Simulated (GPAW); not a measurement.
# Sb (Fm-3m) in GPAW: relaxation of cell and atoms with PBEsol+D4

Aim: the relaxation of cell and atoms of Sb with PBEsol+D4.

Program: GPAW 26.7.0. These are calculated values, not measurements. Logs are shortened: lines on timing, memory, paths and dates and some standing lists are left out, and cuts for length are marked. The log counts tension as positive stress, the text compression.

## 1. Starting point

The structure is cubic, space group Fm-3m (No. 225). Conventional cell: a = 4.742 Å, b = 4.742 Å, c = 4.742 Å, α = 90.00°, β = 90.00°, γ = 90.00°. Sb (site symmetry m-3m) has 12 Sb at 3.35 Å as nearest neighbours.

This isn't the form of Sb at room conditions, which is rhombohedral.

## 2. Relaxation of cell and atoms, PBEsol+D4

File run.py:

```python
from ase import Atoms
from ase.calculators.mixing import SumCalculator
from ase.filters import FrechetCellFilter
from ase.io import write
from ase.optimize import BFGS
from dftd4.ase import DFTD4
from gpaw import GPAW, PW, setup_paths

setup_paths.insert(0, '.')

atoms = Atoms(['Sb'],
              cell=[[0.0, 2.3712425216, 2.3712425216],
                    [2.3712425216, 0.0, 2.3712425216],
                    [2.3712425216, 2.3712425216, 0.0]],
              scaled_positions=[[0.0, 0.0, 0.0]],
              pbc=True)

calc = GPAW(mode=PW(600),
            xc='PBEsol',
            kpts={'size': (10, 10, 10), 'gamma': True},
            occupations={'name': 'fermi-dirac', 'width': 0.05},
            nbands=15,
            convergence={'density': 1e-05, 'forces': 0.0001},
            maxiter=150,
            txt='gpaw.txt')
atoms.calc = SumCalculator([calc, DFTD4(method='pbesol')])
opt = BFGS(FrechetCellFilter(atoms), trajectory='relax.traj', logfile='-')
done = opt.run(fmax=0.02, steps=60)
calc.write('gs.gpw')
write('result.traj', atoms)
print('Converged:', done)
print('Cell:', atoms.cell.cellpar().round(4))
print('Volume:', round(atoms.get_volume(), 4))
print(atoms.get_scaled_positions().round(5))
```

Potentials or basis: PAW data sets generated in the run's folder for this functional, pw.

On the command line:

```console
gpaw-setup -f PBEsol Sb
OMP_NUM_THREADS=1 python run.py
```

gpaw.txt:

```text
__  _  _
 | _ |_)|_||  |
 |__||  | ||/\| - 26.7.0

Input parameters:
  mode=PW(ecut=600.0),
  convergence={'density': 1e-05, 'forces': 0.0001},
  kpts=MonkhorstPack(size=(10, 10, 10), gamma=True),
  maxiter=150,
  nbands=15,
  occupations=Occupations(name='fermi-dirac', width=0.05),
  xc=XC(name='PBEsol')

Diagonalizing LCAO Hamiltonian
Converting LCAO to pw mode

       Sb

Atoms  # Å, Bohr magnetons
|   | symbol |        x |        y |        z |    initial magnetic moments |
|---|--------|----------|----------|----------|-----------------------------|
| 0 |     Sb | 0.000000 | 0.000000 | 0.000000 | ( 0.0000,  0.0000,  0.0000) |

Unit cell  # Å
| periodic |        x |        y |        z |  lengths |    angles |
|----------|----------|----------|----------|----------|-----------|
|      yes | 0.000000 | 2.371243 | 2.371243 | 3.353443 | 60.000000 |
|      yes | 2.371243 | 0.000000 | 2.371243 | 3.353443 | 60.000000 |
|      yes | 2.371243 | 2.371243 | 0.000000 | 3.353443 | 60.000000 |

Number of symmetries: 48
Symmetry operations  # r_c * U_cc + t_c -> r_c
|    | kind |            matrix            |
|----|------|------------------------------|
|  0 |  σ   |  1, 0, 0,  1, 0,-1,  1,-1, 0 |
|  1 |  C2  |  1, 0, 0,  1,-1, 0,  1, 0,-1 |
|  2 |  E   |  1, 0, 0,  0, 1, 0,  0, 0, 1 |
|  3 |  σ   |  1, 0, 0,  0, 0, 1,  0, 1, 0 |
|  4 |  C4  |  1, 0,-1,  1, 0, 0,  1,-1, 0 |
|  5 |  S6  |  1, 0,-1,  1,-1, 0,  1, 0, 0 |
|  6 |  σ   |  1, 0,-1,  0, 1,-1,  0, 0,-1 |
|  7 |  C3  |  1, 0,-1,  0, 0,-1,  0, 1,-1 |
|  8 |  S6  |  1,-1, 0,  1, 0, 0,  1, 0,-1 |
|  9 |  C4  |  1,-1, 0,  1, 0,-1,  1, 0, 0 |
| 10 |  C3  |  1,-1, 0,  0,-1, 1,  0,-1, 0 |
| 11 |  σ   |  1,-1, 0,  0,-1, 0,  0,-1, 1 |
| 12 |  σ   |  0, 1, 0,  1, 0, 0,  0, 0, 1 |
| 13 |  C4  |  0, 1, 0,  0, 1,-1, -1, 1, 0 |
| 14 |  C3  |  0, 1, 0,  0, 0, 1,  1, 0, 0 |
| 15 |  S6  |  0, 1, 0, -1, 1, 0,  0, 1,-1 |
| 16 |  C2  |  0, 1,-1,  1, 0,-1,  0, 0,-1 |
| 17 |  σ   |  0, 1,-1,  0, 1, 0, -1, 1, 0 |
| 18 |  S4  |  0, 1,-1,  0, 0,-1,  1, 0,-1 |
| 19 |  C4  |  0, 1,-1, -1, 1, 0,  0, 1, 0 |
| 20 |  C3  |  0, 0, 1,  1, 0, 0,  0, 1, 0 |
| 21 |  σ   |  0, 0, 1,  0, 1, 0,  1, 0, 0 |
[... 167 lines left out ...]
Eigenvalues  # (at kpt = [0.000, 0.000, 0.000])
| band index |      eig [eV] | occ [0-2] |
|------------|---------------|-----------|
|          0 |       -21.132 |     2.000 |
|          1 |       -21.132 |     2.000 |
|          2 |       -21.132 |     2.000 |
|          3 |       -21.093 |     2.000 |
|          4 |       -21.093 |     2.000 |
|          5 |        -4.887 |     2.000 |
|          6 |        13.475 |     0.000 |
|          7 |        13.475 |     0.000 |
|          8 |        13.475 |     0.000 |
|          9 |        18.409 |     0.000 |
|         10 |        18.656 |     0.000 |
|         11 |        18.656 |     0.000 |
|         12 |        18.656 |     0.000 |
|         13 |        20.154 |     0.000 |
|         14 |        23.479 |     0.000 |

No gap
No difference between direct/indirect transitions

Stress tensor  # eV/Ang^3
|        x |         y |         z |
|----------|-----------|-----------|
| 0.009596 |  0.000000 |  0.000000 |
| 0.000000 |  0.009596 | -0.000000 |
| 0.000000 | -0.000000 |  0.009596 |

Forces  # eV/Ang
|       x |        y |        z |
|---------|----------|----------|
| 0.00000 | -0.00000 | -0.00000 |  # Sb   0

Interpolating wave functions to new cell

       Sb

Atoms  # Å, Bohr magnetons
|   | symbol |        x |         y |        z |    initial magnetic moments |
|---|--------|----------|-----------|----------|-----------------------------|
| 0 |     Sb | 0.000000 | -0.000000 | 0.000000 | ( 0.0000,  0.0000,  0.0000) |

Unit cell  # Å
| periodic |         x |        y |        z |  lengths |    angles |
|----------|-----------|----------|----------|----------|-----------|
|      yes | -0.000000 | 2.351757 | 2.351757 | 3.325886 | 60.000000 |
|      yes |  2.351757 | 0.000000 | 2.351757 | 3.325886 | 60.000000 |
|      yes |  2.351757 | 2.351757 | 0.000000 | 3.325886 | 60.000000 |

Number of symmetries: 48
Symmetry operations  # r_c * U_cc + t_c -> r_c
|    | kind |            matrix            |
|----|------|------------------------------|
|  0 |  σ   |  1, 0, 0,  1, 0,-1,  1,-1, 0 |
|  1 |  C2  |  1, 0, 0,  1,-1, 0,  1, 0,-1 |
|  2 |  E   |  1, 0, 0,  0, 1, 0,  0, 0, 1 |
|  3 |  σ   |  1, 0, 0,  0, 0, 1,  0, 1, 0 |
|  4 |  C4  |  1, 0,-1,  1, 0, 0,  1,-1, 0 |
|  5 |  S6  |  1, 0,-1,  1,-1, 0,  1, 0, 0 |
|  6 |  σ   |  1, 0,-1,  0, 1,-1,  0, 0,-1 |
|  7 |  C3  |  1, 0,-1,  0, 0,-1,  0, 1,-1 |
|  8 |  S6  |  1,-1, 0,  1, 0, 0,  1, 0,-1 |
|  9 |  C4  |  1,-1, 0,  1, 0,-1,  1, 0, 0 |
| 10 |  C3  |  1,-1, 0,  0,-1, 1,  0,-1, 0 |
| 11 |  σ   |  1,-1, 0,  0,-1, 0,  0,-1, 1 |
| 12 |  σ   |  0, 1, 0,  1, 0, 0,  0, 0, 1 |
| 13 |  C4  |  0, 1, 0,  0, 1,-1, -1, 1, 0 |
| 14 |  C3  |  0, 1, 0,  0, 0, 1,  1, 0, 0 |
| 15 |  S6  |  0, 1, 0, -1, 1, 0,  0, 1,-1 |
| 16 |  C2  |  0, 1,-1,  1, 0,-1,  0, 0,-1 |
| 17 |  σ   |  0, 1,-1,  0, 1, 0, -1, 1, 0 |
| 18 |  S4  |  0, 1,-1,  0, 0,-1,  1, 0,-1 |
| 19 |  C4  |  0, 1,-1, -1, 1, 0,  0, 1, 0 |
| 20 |  C3  |  0, 0, 1,  1, 0, 0,  0, 1, 0 |
| 21 |  σ   |  0, 0, 1,  0, 1, 0,  1, 0, 0 |
[... 167 lines left out ...]
Eigenvalues  # (at kpt = [0.000, 0.000, 0.000])
| band index |      eig [eV] | occ [0-2] |
|------------|---------------|-----------|
|          0 |       -20.829 |     2.000 |
|          1 |       -20.829 |     2.000 |
|          2 |       -20.829 |     2.000 |
|          3 |       -20.786 |     2.000 |
|          4 |       -20.786 |     2.000 |
|          5 |        -4.768 |     2.000 |
|          6 |        13.976 |     0.000 |
|          7 |        13.976 |     0.000 |
|          8 |        13.976 |     0.000 |
|          9 |        18.729 |     0.000 |
|         10 |        19.083 |     0.000 |
|         11 |        19.083 |     0.000 |
|         12 |        19.083 |     0.000 |
|         13 |        20.799 |     0.000 |
|         14 |        23.918 |     0.000 |

No gap
No difference between direct/indirect transitions

Stress tensor  # eV/Ang^3
|        x |        y |        z |
|----------|----------|----------|
| 0.000328 | 0.000000 | 0.000000 |
| 0.000000 | 0.000328 | 0.000000 |
| 0.000000 | 0.000000 | 0.000328 |

Forces  # eV/Ang
|       x |       y |       z |
|---------|---------|---------|
| 0.00000 | 0.00000 | 0.00000 |  # Sb   0

Interpolating wave functions to new cell

       Sb

Atoms  # Å, Bohr magnetons
|   | symbol |        x |        y |         z |    initial magnetic moments |
|---|--------|----------|----------|-----------|-----------------------------|
| 0 |     Sb | 0.000000 | 0.000000 | -0.000000 | ( 0.0000,  0.0000,  0.0000) |

Unit cell  # Å
| periodic |         x |         y |         z |  lengths |    angles |
|----------|-----------|-----------|-----------|----------|-----------|
|      yes | -0.000000 |  2.324653 |  2.324653 | 3.287556 | 60.000000 |
|      yes |  2.324653 | -0.000000 |  2.324653 | 3.287556 | 60.000000 |
|      yes |  2.324653 |  2.324653 | -0.000000 | 3.287556 | 60.000000 |

Number of symmetries: 48
Symmetry operations  # r_c * U_cc + t_c -> r_c
|    | kind |            matrix            |
|----|------|------------------------------|
|  0 |  σ   |  1, 0, 0,  1, 0,-1,  1,-1, 0 |
|  1 |  C2  |  1, 0, 0,  1,-1, 0,  1, 0,-1 |
|  2 |  E   |  1, 0, 0,  0, 1, 0,  0, 0, 1 |
|  3 |  σ   |  1, 0, 0,  0, 0, 1,  0, 1, 0 |
|  4 |  C4  |  1, 0,-1,  1, 0, 0,  1,-1, 0 |
|  5 |  S6  |  1, 0,-1,  1,-1, 0,  1, 0, 0 |
|  6 |  σ   |  1, 0,-1,  0, 1,-1,  0, 0,-1 |
|  7 |  C3  |  1, 0,-1,  0, 0,-1,  0, 1,-1 |
|  8 |  S6  |  1,-1, 0,  1, 0, 0,  1, 0,-1 |
|  9 |  C4  |  1,-1, 0,  1, 0,-1,  1, 0, 0 |
| 10 |  C3  |  1,-1, 0,  0,-1, 1,  0,-1, 0 |
| 11 |  σ   |  1,-1, 0,  0,-1, 0,  0,-1, 1 |
| 12 |  σ   |  0, 1, 0,  1, 0, 0,  0, 0, 1 |
| 13 |  C4  |  0, 1, 0,  0, 1,-1, -1, 1, 0 |
| 14 |  C3  |  0, 1, 0,  0, 0, 1,  1, 0, 0 |
| 15 |  S6  |  0, 1, 0, -1, 1, 0,  0, 1,-1 |
| 16 |  C2  |  0, 1,-1,  1, 0,-1,  0, 0,-1 |
| 17 |  σ   |  0, 1,-1,  0, 1, 0, -1, 1, 0 |
| 18 |  S4  |  0, 1,-1,  0, 0,-1,  1, 0,-1 |
| 19 |  C4  |  0, 1,-1, -1, 1, 0,  0, 1, 0 |
| 20 |  C3  |  0, 0, 1,  1, 0, 0,  0, 1, 0 |
| 21 |  σ   |  0, 0, 1,  0, 1, 0,  1, 0, 0 |
[... 167 lines left out ...]
Eigenvalues  # (at kpt = [0.000, 0.000, 0.000])
| band index |      eig [eV] | occ [0-2] |
|------------|---------------|-----------|
|          0 |       -20.394 |     2.000 |
|          1 |       -20.394 |     2.000 |
|          2 |       -20.394 |     2.000 |
|          3 |       -20.346 |     2.000 |
|          4 |       -20.346 |     2.000 |
|          5 |        -4.598 |     2.000 |
|          6 |        14.699 |     0.000 |
|          7 |        14.699 |     0.000 |
|          8 |        14.699 |     0.000 |
|          9 |        19.186 |     0.000 |
|         10 |        19.698 |     0.000 |
|         11 |        19.698 |     0.000 |
|         12 |        19.698 |     0.000 |
|         13 |        21.718 |     0.000 |
|         14 |        24.550 |     0.000 |

No gap
No difference between direct/indirect transitions

Stress tensor  # eV/Ang^3
|         x |         y |         z |
|-----------|-----------|-----------|
| -0.014532 | -0.000000 |  0.000000 |
| -0.000000 | -0.014532 |  0.000000 |
|  0.000000 |  0.000000 | -0.014532 |

Forces  # eV/Ang
|        x |        y |        z |
|----------|----------|----------|
| -0.00000 | -0.00000 | -0.00000 |  # Sb   0

Interpolating wave functions to new cell

       Sb

Atoms  # Å, Bohr magnetons
|   | symbol |        x |        y |         z |    initial magnetic moments |
|---|--------|----------|----------|-----------|-----------------------------|
| 0 |     Sb | 0.000000 | 0.000000 | -0.000000 | ( 0.0000,  0.0000,  0.0000) |

Unit cell  # Å
| periodic |         x |         y |         z |  lengths |    angles |
|----------|-----------|-----------|-----------|----------|-----------|
|      yes | -0.000000 |  2.326588 |  2.326588 | 3.290292 | 60.000000 |
|      yes |  2.326588 | -0.000000 |  2.326588 | 3.290292 | 60.000000 |
|      yes |  2.326588 |  2.326588 | -0.000000 | 3.290292 | 60.000000 |

Number of symmetries: 48
Symmetry operations  # r_c * U_cc + t_c -> r_c
|    | kind |            matrix            |
|----|------|------------------------------|
|  0 |  σ   |  1, 0, 0,  1, 0,-1,  1,-1, 0 |
|  1 |  C2  |  1, 0, 0,  1,-1, 0,  1, 0,-1 |
|  2 |  E   |  1, 0, 0,  0, 1, 0,  0, 0, 1 |
|  3 |  σ   |  1, 0, 0,  0, 0, 1,  0, 1, 0 |
|  4 |  C4  |  1, 0,-1,  1, 0, 0,  1,-1, 0 |
|  5 |  S6  |  1, 0,-1,  1,-1, 0,  1, 0, 0 |
|  6 |  σ   |  1, 0,-1,  0, 1,-1,  0, 0,-1 |
|  7 |  C3  |  1, 0,-1,  0, 0,-1,  0, 1,-1 |
|  8 |  S6  |  1,-1, 0,  1, 0, 0,  1, 0,-1 |
|  9 |  C4  |  1,-1, 0,  1, 0,-1,  1, 0, 0 |
| 10 |  C3  |  1,-1, 0,  0,-1, 1,  0,-1, 0 |
| 11 |  σ   |  1,-1, 0,  0,-1, 0,  0,-1, 1 |
| 12 |  σ   |  0, 1, 0,  1, 0, 0,  0, 0, 1 |
| 13 |  C4  |  0, 1, 0,  0, 1,-1, -1, 1, 0 |
| 14 |  C3  |  0, 1, 0,  0, 0, 1,  1, 0, 0 |
| 15 |  S6  |  0, 1, 0, -1, 1, 0,  0, 1,-1 |
| 16 |  C2  |  0, 1,-1,  1, 0,-1,  0, 0,-1 |
| 17 |  σ   |  0, 1,-1,  0, 1, 0, -1, 1, 0 |
| 18 |  S4  |  0, 1,-1,  0, 0,-1,  1, 0,-1 |
| 19 |  C4  |  0, 1,-1, -1, 1, 0,  0, 1, 0 |
| 20 |  C3  |  0, 0, 1,  1, 0, 0,  0, 1, 0 |
| 21 |  σ   |  0, 0, 1,  0, 1, 0,  1, 0, 0 |
[... 165 lines left out ...]
Eigenvalues  # (at kpt = [0.000, 0.000, 0.000])
| band index |      eig [eV] | occ [0-2] |
|------------|---------------|-----------|
|          0 |       -20.426 |     2.000 |
|          1 |       -20.426 |     2.000 |
|          2 |       -20.426 |     2.000 |
|          3 |       -20.378 |     2.000 |
|          4 |       -20.378 |     2.000 |
|          5 |        -4.610 |     2.000 |
|          6 |        14.646 |     0.000 |
|          7 |        14.646 |     0.000 |
|          8 |        14.646 |     0.000 |
|          9 |        19.152 |     0.000 |
|         10 |        19.654 |     0.000 |
|         11 |        19.654 |     0.000 |
|         12 |        19.654 |     0.000 |
|         13 |        21.652 |     0.000 |
|         14 |        24.504 |     0.000 |

No gap
No difference between direct/indirect transitions

Stress tensor  # eV/Ang^3
|         x |         y |         z |
|-----------|-----------|-----------|
| -0.013369 |  0.000000 |  0.000000 |
|  0.000000 | -0.013369 | -0.000000 |
|  0.000000 | -0.000000 | -0.013369 |

Forces  # eV/Ang
|       x |        y |       z |
|---------|----------|---------|
| 0.00000 | -0.00000 | 0.00000 |  # Sb   0

# Writing to gs.gpw (mode='')
```

Wall time 61 s (1 thread of Arm Neoverse N1, shared host); peak memory 0.18 GiB.

What came out:

```yaml
Free_energy: -4.9121 eV
Relaxed_volume: 25.19 Å³/atom
Relaxed_cell: a = 3.290 Å, b = 3.290 Å, c = 3.290 Å, α = 60.00°, β = 60.00°, γ = 60.00°
Space_group_after_relaxing_to_0.05_Å: Fm-3m (No. 225)
Energy_gained_by_relaxing: 16.8 meV/atom
Ionic_steps: 4
Pressure_after_relaxing: 0.0 GPa
Band_gap_on_the_k_mesh: none (metal or under the smearing width)
Dispersion_energy_per_atom: -0.348 eV
```

Step by step:
| step | energy change (eV) | largest force (eV/Å) | pressure (GPa) | volume (Å³) |
| --- | --- | --- | --- | --- |
| 1 | 0.0000 | 0.0000 | -3.47 | 26.67 |
| 2 | -0.0111 | 0.0000 | -2.08 | 26.01 |
| 3 | -0.0167 | 0.0000 | 0.17 | 25.12 |
| 4 | -0.0168 | 0.0000 | -0.01 | 25.19 |

Final structure:
```yaml
crystal:
  lattice:
    - [0.00000, 2.32659, 2.32659]
    - [2.32659, 0.00000, 2.32659]
    - [2.32659, 2.32659, 0.00000]
  atoms:
    - { symbol: Sb, position: [0.00000, 0.00000, 0.00000] }
```

Levels at points of the mesh, in eV from the Fermi level:
| k point | band 5 | band 6 | band 7 | band 8 | band 9 | band 10 |
| --- | --- | --- | --- | --- | --- | --- |
| (0.00, 0.00, 0.00) | -29.19 | -13.43 | 5.83 | 5.83 | 5.83 | 10.34 |
| (0.50, 0.50, 0.00) | -29.13 | -7.47 | -5.25 | 0.42 | 0.42 | 4.27 |
| (0.50, 0.50, 0.50) | -29.14 | -9.28 | -6.22 | 3.98 | 3.98 | 8.89 |

Caveat: the real-space grid changes only in steps as the cell moves; pairwise dispersion overbinds metals, which lowers pressure and volume. Spin-orbit coupling is left out, which matters for the levels of Sb.
